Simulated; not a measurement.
The system is CsCdF3.

```xyz
5
Lattice="4.4868 0.0000 0.0000 0.0000 4.4868 0.0000 0.0000 0.0000 4.4868" Properties=species:S:1:pos:R:3 pbc="T T T"
Cs    0.0000    0.0000    0.0000
Cd    2.2434    2.2434    2.2434
F     2.2434    2.2434    0.0000
F     2.2434    0.0000    2.2434
F     0.0000    2.2434    2.2434
```

The cell is a database's computed one.

Base run:

| Property | Result |
| --- | --- |
| Program | unnamed code |
| Functional | HSE06 |
| Potentials or basis | built-in PAW |
| Cutoff | 420 eV (not typed: the program's choice for these potentials) |
| k mesh | 4 × 4 × 4 |
| Occupations | fermi-dirac, width 0.05 eV |
| Spin | no spin polarisation |

Its results: band gap on the k mesh 5.40 eV, indirect (least direct gap 6.66 eV); pressure 0.8 GPa.

The run is repeated on the same cell with these changes: functional from HSE06 to PBE0. What comes out?

Band gap on the k mesh 6.14 eV, indirect (least direct gap 7.41 eV); pressure 0.6 GPa.

Caveats: spin-orbit coupling is left out, which moves the levels of the heavy elements; the PAW data sets come from PBE, with cores solved anew for the run's functional, which leaves a small shift of forces and pressure; the thresholds are loose for stress.

Wall time of the runs with 5 atoms in the input: HSE06 band structure, 33 s; PBE0 band structure, 34 s. They ran on one NVIDIA H100 GPU, with 2 threads of AMD EPYC 7R13 (Zen 3). This isn't a like-for-like benchmark. The hosts were shared, and the program was a development build.
